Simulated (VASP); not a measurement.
Here is a VASP 6.6.1 calculation.

The input INCAR:

```
PREC = Accurate
ENCUT = 520
EDIFF = 1E-6
ISMEAR = 0
SIGMA = 0.1
LREAL = F
LASPH = T
NELM = 100
ALGO = Fast
ISIF = 2
LWAVE = F
LCHARG = T
GGA = PE
LELF = T
LVHAR = T
NBANDS = 15
```

KPOINTS

```
regular mesh
0
Gamma
  10 10 10
```

Contents of POSCAR:

```
YSb
1.0
    0.0000000000      3.1212456000      3.1212456000
    3.0748206000      0.0000000000      3.1212456000
    3.0748206000      3.1212456000      0.0000000000
Y Sb
1 1
Direct
    0.4838449111      0.5161550889      0.5161550889
    0.0161550889     -0.0161550889     -0.0161550889
```

Potentials or basis: VASP PAW PBE potentials, release 64 (Y_sv, Sb).

Run with:

```sh
$ cat potpaw_PBE.64/Y_sv/POTCAR potpaw_PBE.64/Sb/POTCAR > POTCAR
$ mpirun -np 1 vasp_std > vasp.out
```

(1) Predict the pressure.

(2) What does it give for the largest force?

(3) Predict the band gap on the k mesh.

## Answers

(1) 0.8 GPa.

(2) 1.134 eV/Å.

(3) none (metal or under the smearing width).

Caveat: forces of over 1 eV/Å show positions far from the minimum, so gaps and moduli don't describe the material at rest.

Run time: the PBE single point behind this (2 atoms in its input) took 1.7 min of wall time on one MPI rank of Intel Xeon Platinum 8488C (Sapphire Rapids). The host was shared with other jobs, which can slow a run.
